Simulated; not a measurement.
# CsPbF₃: do energies and stresses tell the same story?

Method: DFT PBE, scalar-relativistic, plane waves, PAW.

Cutoff 420 eV; k points 6×6×6 on the computed 5-atom cell (Γ-centred); Gaussian smearing, width 0.02 eV; no spin polarisation.

Relaxed cell: Pm-3m, a = 4.905 Å, b = 4.905 Å, c = 4.905 Å, α = 90.00°, β = 90.00°, γ = 90.00°, 5 atoms in the primitive cell. Whether it is the stable form of this composition wasn't checked.

Energies at zero smearing and pressures from the stress tensor, at volumes with shape and atoms relaxed:
```tsv
V (Å³/atom)	E − E(first) (meV/atom)	P (GPa)
20.775	0.00	6.79
21.483	-25.09	4.63
22.191	-41.46	2.82
22.899	-50.46	1.30
23.608	-53.25	0.02
24.316	-50.91	-1.06
25.024	-44.16	-1.96
25.968	-29.60	-2.95
```

**Question.** Check P = −dE/dV between neighbouring volumes, and get the bulk modulus from the pressures alone.

**Answer.** With 1 eV/Å³ = 160.2 GPa:
```
middle V (Å³/atom)  −ΔE/ΔV (GPa) mean P (GPa)
            21.129         5.677         5.709
            21.837         3.702         3.723
            22.545         2.036         2.057
            23.253         0.633         0.656
            23.962        -0.531        -0.521
            24.670        -1.526        -1.510
            25.496        -2.471        -2.454
```

The two differ by 0.03 GPa at most. The mean of two end pressures misses the average over a step by about ΔV² P″/12, up to 0.03 GPa here; with that taken off 0.01 GPa remains. Around V = 23.608 Å³/atom, the two neighbours give B = −V ΔP/ΔV = 23.608 × 2.35 / 1.416 = 39.2 GPa, against B0 = 38.9 GPa from the Birch–Murnaghan fit of the energies.

Spin–orbit coupling is left out, which can shift energies with elements as heavy as these.

Symmetry holds off the tilts and polar distortions that many cubic perovskites undergo.

Wall times with 5 atoms in the input, where recorded: PBE single point (8 runs), 3.2 to 42 s each; PBE cell relaxation, 10 s. They ran on one thread of Arm Neoverse V1. Launch command: `dft run input.yaml --threads 1 --pin off --max-ram 2560MiB --backend cpu --events-out ev --progress --plain --runs-dir out`. The times give a sense of scale, and aren't a controlled comparison. The hosts were shared, and the program was a development build.
